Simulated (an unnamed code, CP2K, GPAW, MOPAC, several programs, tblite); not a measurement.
**What each method gives for CdMoO₄ (I4_1/a)**

CdMoO₄ (started from an entry of an open crystallographic database), relaxed with r2SCAN+rVV10 in the unnamed code, was computed with several methods. It is tetragonal, I4_1/a (No. 88); conventional cell a = 5.140 Å, c = 11.110 Å, 12.23 Å³ an atom. Cd is surrounded by 8 O at 2.38–2.40 Å; Mo is surrounded by 4 O at 1.78 Å; O is surrounded by 1 Mo at 1.78 Å and 2 Cd at 2.38–2.40 Å. No spin polarisation and no zero-point or thermal motion.

```yaml
crystal:
  lattice:
    - [-2.56999, 2.56999, 5.55491]
    - [2.56999, -2.56999, 5.55491]
    - [2.56999, 2.56999, -5.55491]
  atoms:
    - { symbol: Cd, position: [0.75000, 0.25000, 0.50000] }
    - { symbol: Cd, position: [0.00000, 0.00000, 0.00000] }
    - { symbol: Mo, position: [0.25000, 0.75000, 0.50000] }
    - { symbol: Mo, position: [0.50000, 0.50000, 0.00000] }
    - { symbol: O, position: [0.00433, 0.90687, 0.58520] }
    - { symbol: O, position: [0.65687, 0.57166, 0.40253] }
    - { symbol: O, position: [0.32166, 0.41913, 0.41480] }
    - { symbol: O, position: [0.16913, 0.25433, 0.59747] }
    - { symbol: O, position: [0.74567, 0.34313, 0.91480] }
    - { symbol: O, position: [0.09313, 0.67834, 0.09747] }
    - { symbol: O, position: [0.42834, 0.83087, 0.08520] }
    - { symbol: O, position: [0.58087, 0.99567, 0.90253] }
```

Gaps and times are for a single point on this cell; volume and bulk modulus come from each method's own relaxation or energy curve at fixed shape, which is too stiff where a cell has free coordinates or axes. Times are rough, from shared hosts (Arm Neoverse V1), and each method has its own mesh and cell size. A double dagger marks a value from a curve with shape and coordinates held. A star marks a curve whose lowest point is an end point. PM6 (MOPAC), PM7 (MOPAC), GFN1-xTB (tblite), GFN2-xTB (tblite) treat a cluster of cells at its zone centre, which samples few k points: where these miss a band edge, the gap comes out too large for that reason alone. Gaps from k meshes are read at a limited set of points (mesh, symmetry points, PBE's band edges), so each method's own least gap may be somewhat smaller. xTB and the PM methods were fitted mostly to molecules, and can miss a solid's gap by electronvolts. Minimal bases can be far off for gaps. GLLB-SC's gap includes the derivative discontinuity. d marks a direct gap, i an indirect one (no mark: not told apart), a dash a value that wasn't computed or didn't pass its checks.

```
                              method              kind  gap (eV)  own volume (Å³/atom)  bulk modulus (GPa)  atoms computed  processor time
                   GFN1-xTB (tblite)     tight binding      1.97                     –                   –              96
light PBE (260 eV and a coarse mesh)  light plane-wave    2.43 i                     –                   –              12           8.4 s
                   GFN2-xTB (tblite)     tight binding      1.68                11.48‡                 99‡              96
                         PM7 (MOPAC)    semi-empirical      8.83                     –                   –              96
                         PM6 (MOPAC)    semi-empirical      4.51                     –                   –              96
                                 PBE         semilocal    2.40 i                     –                   –              12            57 s
                      PBE/SZV (CP2K)       small basis    1.74 i               13.56*‡               166*‡              12
                              r2SCAN         semilocal    2.82 i                     –                   –              12         2.5 min
                      GLLB-SC (GPAW)   model potential      4.17                     –                   –              12
                     PBE/DZVP (CP2K)       small basis    2.34 i                12.81‡                181‡              12
```

Against r2SCAN (2.82 eV) and with closed or daggered gaps left aside, the nearest gap at the points sampled is that of light PBE (260 eV and a coarse mesh) (-0.39 eV) and the farthest that of PM7 (MOPAC) (+6.01 eV). r2SCAN is only a yardstick of convenience: semilocal gaps usually lie below measured ones, which GLLB-SC and hybrids aim to mend.

The runs are scalar-relativistic, without spin-orbit coupling.
